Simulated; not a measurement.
Runs of the program on YSe. The structure is cubic, space group Fm-3m (No. 225). The conventional cell has a = 5.703 Å, b = 5.703 Å, c = 5.703 Å, α = 90.00°, β = 90.00°, γ = 90.00°. Around Y (site symmetry m-3m) lie 6 Se at 2.85 Å. Around Se (site symmetry m-3m) lie 6 Y at 2.85 Å.

| task | level | cell | points for each segment of the path | gap on the mesh (eV) | pressure (GPa) | relaxed volume (Å³/atom) |
| --- | --- | --- | --- | --- | --- | --- |
| band structure | PBEsol | as given | 14 | none | (a) | - |
| relaxation of cell and atoms | RPBE | relaxed | - | none | 0.0 | 24.69 |
| relaxation of cell and atoms | revPBE | relaxed | - | none | 0.0 | 24.51 |
| relaxation of cell and atoms | PBE | relaxed | - | none | 0.0 | 24.04 |
| relaxation of cell and atoms | BLYP | relaxed | - | none | 0.0 | (b) |

Alike in all rows: potentials or basis built-in PAW; no spin polarisation; k mesh 8 × 8 × 8; cutoff (eV) 420; smearing fermi-dirac 0.05 eV.

Problem. Fill in the values left out.

Solution. (a) -0.5; (b) 25.29.

Caveats: the PAW data sets come from PBE, with cores solved anew for the run's functional, which leaves a small shift of forces and pressure (some runs); the plane-wave basis is chosen anew once the cell has moved, so the energies of steps on either side of that aren't comparable (some runs).

A k mesh can miss the band edges, and the runs leave out spin-orbit coupling on Se, Y.

A gap of «none» marks a metal or a gap under the smearing width.

Wall time of the runs with 2 atoms in the input: PBEsol band structure, 5.3 s; revPBE cell relaxation, 8.7 s; RPBE cell relaxation, 8.8 s; PBE cell relaxation, 9.1 s; BLYP cell relaxation, 11 s. They ran on 2 threads of AMD EPYC 7571. Each time covers all that its run computed. The hosts were shared, so the times are rough. The program was a development build.
